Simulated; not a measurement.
# TiHg: tetragonal deformation path

Method: DFT PBEsol, scalar-relativistic, plane waves, PAW. The runs took a 420 eV cutoff, a Γ-centred 18×18×14 mesh and Gaussian smearing (0.15 eV). Spin–orbit coupling is left out, which can shift energies with elements as heavy as these. No spin polarisation. Energies are free energies at this smearing, counted from the undisturbed cell; pressure is positive in compression.

Reference structure (as given, not relaxed at this level; it stands at -2.9 GPa, and it needn't be the usual structure):

```xyz
2
Lattice="3.0090 0.0000 0.0000 0.0000 3.0090 0.0000 0.0000 0.0000 4.0410" Properties=species:S:1:pos:R:3 pbc="T T T"
Ti    1.5045    1.5045    2.0205
Hg    0.0000    0.0000    0.0000
```

At fixed volume and fractional coordinates, lengths along (0.000, 0.000, 1.000) are scaled against those across it; ρ is that ratio over its starting value. The cell is metallic on the mesh throughout.

Question: Over the sampled range (0.850 to 1.200), is the undisturbed cell the lowest point?

Answer: Yes, every other sampled point lies higher.

The scan:

```tsv
ρ	ΔE (meV/atom)
0.850	30.9
0.920	13.4
0.960	4.8
1.000	0.0
1.050	2.1
1.100	14.0
1.200	61.0
```

Cost: 7 of the runs behind this (PBEsol single point; inputs of 2 atoms) took 14 to 22 s of wall time each (median 15 s), on one thread of Arm Neoverse V1. Launch command: `dft run input.yaml --threads 1 --pin off --max-ram 2560MiB --backend cpu --events-out ev --progress --plain --runs-dir out`. The hosts were shared with other jobs. The program was a development build.
